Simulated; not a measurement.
# CdSe (Fm-3m): notebook

One crystal, CdSe, is run at these levels: LDA; tasks: single point, equation of state.

Program: an electronic-structure code. These are calculated values, not measurements. Logs are shortened: lines on timing, memory, paths and dates and some standing lists are left out, and cuts for length are marked.

## (1) Starting point

It takes space group Fm-3m (No. 225, cubic). Conventional cell: a = 5.748 Å, b = 5.748 Å, c = 5.748 Å, α = 90.00°, β = 90.00°, γ = 90.00°. Around Cd (site symmetry m-3m) lie 6 Se at 2.87 Å. Se (site symmetry m-3m) is surrounded by 6 Cd at 2.87 Å.

Measurements of this composition are mostly on another form, of space group No. 186.

## (2) Single point, LDA, 22.31 Å³/atom (volume scaled by 0.94)

Input file input.yaml:

```yaml
crystal:
  lattice:
    - [0.0, 2.8152893338, 2.8152893338]
    - [2.8152893338, 0.0, 2.8152893338]
    - [2.8152893338, 2.8152893338, 0.0]
  atoms:
    - { symbol: Cd, position: [0.0, 0.0, 0.0] }
    - { symbol: Se, position: [0.5, 0.5, 0.5] }
hamiltonian:
  xc: lda
  pseudopotentials: { kind: paw }
kpoints:
  mp_grid: { grid: [8, 8, 8] }
scf:
  occupations: { method: fermi_dirac, width: 0.05 }
output:
  forces: true
  stress: true
  eigenvalues: true
```

Potentials or basis: built-in PAW.

On the command line:

```sh
$ dft run input.yaml --threads 2 --pin off --max-ram 5632MiB --backend cpu --events-out ev --progress --plain --runs-dir out
```

The program printed:

```text
Warning: RAYON_NUM_THREADS=2 ignored (pool sized by the plan → 2); use --threads N
Engine: dft, x86_64-unknown-linux-gnu
Pseudopotentials: kind: paw
Pseudopotential: Cd, paw, valence charge 20, recommended cutoff 420 eV (normal), Cd.paw
Pseudopotential: Se, paw, valence charge 16, recommended cutoff 420 eV (normal), Se.paw
Functional definition: SPW92
  exchange = slater_x
  correlation = pw_c
Crystal: 2 atoms, lattice volume = 44.627 Å³
Basis set: ecut = 420 eV, 893 PW (Γ)
Bands: 22, of which v1, the nominal top of the filled ones, is band 18 counted from 1 (17 counted from 0)
Symmetry: 48 space group operations
Space group: Fm-3m (ITA 225), of the structure as read, at distance tolerance 3.5e-5 Å
k-points: 29 of 512
Non-local potential: Cd, projectors of the file, l = 0: 3, l = 1: 2, l = 2: 2, l = 3: 1
Non-local potential: Se, projectors of the file, l = 0: 2, l = 1: 2, l = 2: 3, l = 3: 1
PAW form: soft (Blöchl's): semilocal exchange-correlation on the pseudo side does not see the compensation charge
PAW frozen core: Cd, regenerated for the run's functional, and the local potential with it (the file was generated under x = pbe(κ = 0.804, μ = 0.2195149727645171), c = pbe(β = 0.06672455060314922))
PAW frozen core: Se, regenerated for the run's functional, and the local potential with it (the file was generated under x = pbe(κ = 0.804, μ = 0.2195149727645171), c = pbe(β = 0.06672455060314922))
PAW one-centre angular grid: Cd, 590 points (default); XC on 64 Gauss nodes
PAW one-centre angular grid: Se, 590 points (default); XC on 64 Gauss nodes
Initial density: superposition of atomic densities (neutral atoms: chi_scale 0, normalization atom), corrected by the library's trained network
Initial wavefunctions: pseudopotential atomic-orbital guess
Functional: x = slater, c = lda
SCF iter   1: F=—  HF=-13502.065951 eV  |F-HF|=—  |Δ(HF+E_count)|=         —  Δρ=7.54e-3  dr2=1.59e-2  ethr=1.77e-3  ⟨swp⟩=5.6  Hψ=2646  notcnv=0
preconditioner: auto → Kerker (q_TF=auto, 2.632 Å⁻¹)  [metal: Δε(μ)=0.096 eV  Ē_g=12.282 eV  σ=0.050 eV  W_gap=0.43  n_scr=14 (ndim 8)  ℏωp=23.6 eV  f_vac=0.028  D(μ)=0.49/eV (n_scr^D=0)]
SCF iter   2: F=—  HF=-13502.062030 eV  |F-HF|=—  |Δ(HF+E_count)|=   3.92e-3  Δρ=3.26e-3  dr2=2.85e-3  ethr=4.40e-5  ⟨swp⟩=2.0  Hψ=1168  notcnv=0
SCF iter   3: F=—  HF=-13502.061434 eV  |F-HF|=—  |Δ(HF+E_count)|=   5.96e-4  Δρ=1.13e-3  dr2=4.25e-4  ethr=7.93e-6  ⟨swp⟩=2.0  Hψ=740  notcnv=0
SCF iter   4: F=—  HF=-13502.061383 eV  |F-HF|=—  |Δ(HF+E_count)|=   5.07e-5  Δρ=1.70e-4  dr2=1.00e-5  ethr=1.18e-6  ⟨swp⟩=1.6  Hψ=662  notcnv=0
SCF iter   5: F=—  HF=-13502.061376 eV  |F-HF|=—  |Δ(HF+E_count)|=   7.14e-6  Δρ=9.02e-5  dr2=3.73e-6  ethr=2.79e-8  ⟨swp⟩=2.0  Hψ=1045  notcnv=0
SCF iter   6: F=—  HF=-13502.061376 eV  |F-HF|=—  |Δ(HF+E_count)|=   2.98e-7  Δρ=2.54e-5  dr2=3.29e-7  ethr=1.04e-8  ⟨swp⟩=2.7  Hψ=1008  notcnv=0
SCF iter   7: F=-13502.061376 eV  HF=-13502.061376 eV  |F-HF|=2.55e-11  |Δ(HF+E_count)|=   6.56e-8  Δρ=6.93e-6  dr2=2.35e-8  ethr=2.78e-10  ⟨swp⟩=4.9  Hψ=2504  notcnv=0
SCF 1 converged in 7 iterations: F = -13502.061376 eV  dr2 = 2.35e-8
SCF converged after 7 iterations
Free energy (F): -13502.061376 eV
Harris-Foulkes:  -13502.061376 eV  (|F-HF|=2.55e-11)
Internal energy: -13502.057395 eV  (E = F + TS)
E sigma→0 (E₀):  -13502.059386 eV
Entropy (-TS):   -0.003981 eV (-1.991 meV/atom)
Fermi energy:    10.835350 eV
--- Per-component energies (eV) ---
  E_band       = -784.464898
  E_kinetic    = 624.789792
  E_local      = -5367.762353  (includes V_loc(G=0)·N_el)
  E_nonlocal   = -547.768035
  E_hartree    = 2577.621639
  E_xc         = -279.261857
  E_vxc        = -320.070891  (∫ρ·V_xc dr)
  E_paw        = -5774.949202  (= ΣΔE_a)
  E_vpaw       = -328.899095  (= ΣTr[D̂ρ^β])
  E_aug_tail   = -0.000591  (compensation charges beyond the density's cutoff)
  E_ewald      = -4737.710720
  E_core_change = 2.983931  (= ΣΔE_core)
  E_smearing   = -0.003981  (= −TS)
  E_closure    = 0.000000  (closes the sum)
  Σ components = -13502.061376   (vs F -13502.061376, Δ=0.00e0)
--- Forces (eV/Å), atoms counted from 1 ---
  atom   1  Cd     0.00000000    -0.00000000    -0.00000000
  atom   2  Se     0.00000000    -0.00000000    -0.00000000
  max |Σ_I F_I| component: 1.91e-29 eV/Å
--- Stress (GPa, compression-positive) ---
       -2.522382       0.000000       0.000000
        0.000000      -2.522382      -0.000000
        0.000000      -0.000000      -2.522382
  P = ⅓ Tr σ = -2.5224 GPa (-25.224 kbar)
--- Band table (eV; the first three rows and the last of 29) ---
  k-point 0: bands = ["-91.0450", "-52.1921", "-52.1921", "-52.1921", "-36.3083", "-36.3083", "-36.3044", "-36.3044", "-36.3044", "-2.5941", "2.7148", "2.7148", "2.7353", "2.7353", "2.7353", "10.0190", "10.0190", "10.0190", "10.8216", "19.4600", "19.4600", "19.4600"]
  k-point 1: bands = ["-91.0450", "-52.1922", "-52.1921", "-52.1921", "-36.3082", "-36.3082", "-36.3044", "-36.3044", "-36.3044", "-2.4685", "2.6754", "2.6754", "2.7226", "2.7574", "2.7574", "8.5419", "10.1083", "10.1083", "12.2626", "18.0685", "18.8896", "18.8896"]
  k-point 2: bands = ["-91.0450", "-52.1926", "-52.1922", "-52.1922", "-36.3082", "-36.3082", "-36.3043", "-36.3043", "-36.3043", "-2.1331", "2.5784", "2.5784", "2.6753", "2.8166", "2.8166", "6.9578", "10.3395", "10.3395", "13.5001", "16.9966", "17.4059", "17.4059"]
  k-point 28: bands = ["-91.0450", "-52.1928", "-52.1928", "-52.1925", "-36.3083", "-36.3081", "-36.3043", "-36.3043", "-36.3040", "-1.5730", "2.5877", "2.7382", "2.7382", "2.9643", "3.3676", "7.2817", "7.2817", "7.4176", "13.7396", "16.5331", "18.1553", "18.1553"]
```

It took 0.65 s on 2 threads of Intel Xeon Platinum 8488C (Sapphire Rapids), shared host; peak memory 0.37 GiB.

What came out:

| Property | Result |
| --- | --- |
| Free energy | -13502.0614 eV |
| Pressure | -2.5 GPa |
| Band gap on the k mesh | none (metal or under the smearing width) |

Caveat: the PAW data sets come from PBE, with cores solved anew for the run's functional, which leaves a small shift of forces and pressure.

## (3) Single point, LDA, 22.79 Å³/atom (volume scaled by 0.96)

input.yaml, as its differences from that of step 2:

```diff
@@ -2,5 +2,5 @@
   lattice:
-    - [0.0, 2.8152893338, 2.8152893338]
-    - [2.8152893338, 0.0, 2.8152893338]
-    - [2.8152893338, 2.8152893338, 0.0]
+    - [0.0, 2.8351159683, 2.8351159683]
+    - [2.8351159683, 0.0, 2.8351159683]
+    - [2.8351159683, 2.8351159683, 0.0]
   atoms:
```

Potentials or basis: built-in PAW.

On the command line:

```sh
$ dft run input.yaml --threads 2 --pin off --max-ram 5632MiB --backend cpu --events-out ev --progress --plain --runs-dir out
```

Run time: 0.62 s. Hardware: 2 threads of Intel Xeon Platinum 8488C (Sapphire Rapids), shared host; peak memory 0.38 GiB.

It converged, with:

| Property | Result |
| --- | --- |
| Free energy | -13502.0425 eV |
| Pressure | -3.8 GPa |
| Band gap on the k mesh | none (metal or under the smearing width) |

Caveat: the PAW data sets come from PBE, with cores solved anew for the run's functional, which leaves a small shift of forces and pressure.

## (4) Single point, LDA, 23.26 Å³/atom (volume scaled by 0.98)

input.yaml, as its differences from that of step 3:

```diff
@@ -2,5 +2,5 @@
   lattice:
-    - [0.0, 2.8351159683, 2.8351159683]
-    - [2.8351159683, 0.0, 2.8351159683]
-    - [2.8351159683, 2.8351159683, 0.0]
+    - [0.0, 2.8546691101, 2.8546691101]
+    - [2.8546691101, 0.0, 2.8546691101]
+    - [2.8546691101, 2.8546691101, 0.0]
   atoms:
```

On the command line:

```sh
$ dft run input.yaml --threads 2 --pin off --max-ram 5632MiB --backend cpu --events-out ev --progress --plain --runs-dir out
```

Run time: 0.63 s. Hardware: 2 threads of Intel Xeon Platinum 8488C (Sapphire Rapids), shared host; peak memory 0.38 GiB.

The run converged. Its results:

```
Free energy            : -13502.0163 eV
Pressure               : -5.0 GPa
Band gap on the k mesh : none (metal or under the smearing width)
```

Caveat: the PAW data sets come from PBE, with cores solved anew for the run's functional, which leaves a small shift of forces and pressure.

## (5) Single point, LDA, 23.74 Å³/atom

input.yaml, as its differences from that of step 4:

```diff
@@ -2,5 +2,5 @@
   lattice:
-    - [0.0, 2.8546691101, 2.8546691101]
-    - [2.8546691101, 0.0, 2.8546691101]
-    - [2.8546691101, 2.8546691101, 0.0]
+    - [0.0, 2.873958, 2.873958]
+    - [2.873958, 0.0, 2.873958]
+    - [2.873958, 2.873958, 0.0]
   atoms:
```

On the command line:

```sh
$ dft run input.yaml --threads 2 --pin off --max-ram 5632MiB --backend cpu --events-out ev --progress --plain --runs-dir out
```

Run time: 0.65 s. Hardware: 2 threads of Intel Xeon Platinum 8488C (Sapphire Rapids), shared host; peak memory 0.38 GiB.

Results (log left out):

- Free energy: -13501.9836 eV
- Pressure: -6.0 GPa
- Band gap on the k mesh: none (metal or under the smearing width)

Caveat: the PAW data sets come from PBE, with cores solved anew for the run's functional, which leaves a small shift of forces and pressure.

## (6) Single point, LDA, 24.21 Å³/atom (volume scaled by 1.02)

input.yaml, as its differences from that of step 5:

```diff
@@ -2,5 +2,5 @@
   lattice:
-    - [0.0, 2.873958, 2.873958]
-    - [2.873958, 0.0, 2.873958]
-    - [2.873958, 2.873958, 0.0]
+    - [0.0, 2.8929913891, 2.8929913891]
+    - [2.8929913891, 0.0, 2.8929913891]
+    - [2.8929913891, 2.8929913891, 0.0]
   atoms:
```

Potentials or basis: built-in PAW.

On the command line:

```sh
$ dft run input.yaml --threads 2 --pin off --max-ram 5632MiB --backend cpu --events-out ev --progress --plain --runs-dir out
```

Run time: 0.65 s. Hardware: 2 threads of Intel Xeon Platinum 8488C (Sapphire Rapids), shared host; peak memory 0.36 GiB.

It converged, with:

| Quantity | Value |
| --- | --- |
| Free energy | -13501.9453 eV |
| Pressure | -6.9 GPa |
| Band gap on the k mesh | none (metal or under the smearing width) |

Caveat: the PAW data sets come from PBE, with cores solved anew for the run's functional, which leaves a small shift of forces and pressure.

## (7) Single point, LDA, 24.69 Å³/atom (volume scaled by 1.04)

input.yaml, as its differences from that of step 6:

```diff
@@ -2,5 +2,5 @@
   lattice:
-    - [0.0, 2.8929913891, 2.8929913891]
-    - [2.8929913891, 0.0, 2.8929913891]
-    - [2.8929913891, 2.8929913891, 0.0]
+    - [0.0, 2.9117775739, 2.9117775739]
+    - [2.9117775739, 0.0, 2.9117775739]
+    - [2.9117775739, 2.9117775739, 0.0]
   atoms:
```

On the command line:

```sh
$ dft run input.yaml --threads 2 --pin off --max-ram 5632MiB --backend cpu --events-out ev --progress --plain --runs-dir out
```

Run time: 0.66 s. Hardware: 2 threads of Intel Xeon Platinum 8488C (Sapphire Rapids), shared host; peak memory 0.38 GiB.

It converged, with:

```
Free energy            : -13501.9019 eV
Pressure               : -7.7 GPa
Band gap on the k mesh : none (metal or under the smearing width)
```

Caveat: the PAW data sets come from PBE, with cores solved anew for the run's functional, which leaves a small shift of forces and pressure.

## (8) Single point, LDA, 25.16 Å³/atom (volume scaled by 1.06)

input.yaml, as its differences from that of step 7:

```diff
@@ -2,5 +2,5 @@
   lattice:
-    - [0.0, 2.9117775739, 2.9117775739]
-    - [2.9117775739, 0.0, 2.9117775739]
-    - [2.9117775739, 2.9117775739, 0.0]
+    - [0.0, 2.9303244279, 2.9303244279]
+    - [2.9303244279, 0.0, 2.9303244279]
+    - [2.9303244279, 2.9303244279, 0.0]
   atoms:
```

On the command line:

```sh
$ dft run input.yaml --threads 2 --pin off --max-ram 5632MiB --backend cpu --events-out ev --progress --plain --runs-dir out
```

Run time: 0.67 s. Hardware: 2 threads of Intel Xeon Platinum 8488C (Sapphire Rapids), shared host; peak memory 0.39 GiB.

It converged, with:

| Quantity | Value |
| --- | --- |
| Free energy | -13501.8543 eV |
| Pressure | -8.4 GPa |
| Band gap on the k mesh | none (metal or under the smearing width) |

Caveat: the PAW data sets come from PBE, with cores solved anew for the run's functional, which leaves a small shift of forces and pressure.

## (9) Equation of state, LDA

Potentials or basis: built-in PAW.

This step only gathers the single runs of the series.

What came out:

| Quantity | Value |
| --- | --- |
| Equilibrium volume | 21.55 Å³/atom (rough: see the caveat) |
| Bulk modulus | 78 GPa (rough) |

Energy against volume, from the lowest point:
```
volume (Å³/atom)  energy (meV/atom)
          22.314               0.00
          22.788               9.45
          23.263              22.55
          23.738              38.88
          24.213              58.06
          24.687              79.72
          25.162             103.55
```

Caveat: the minimum lies near or beyond the end of the volumes run.
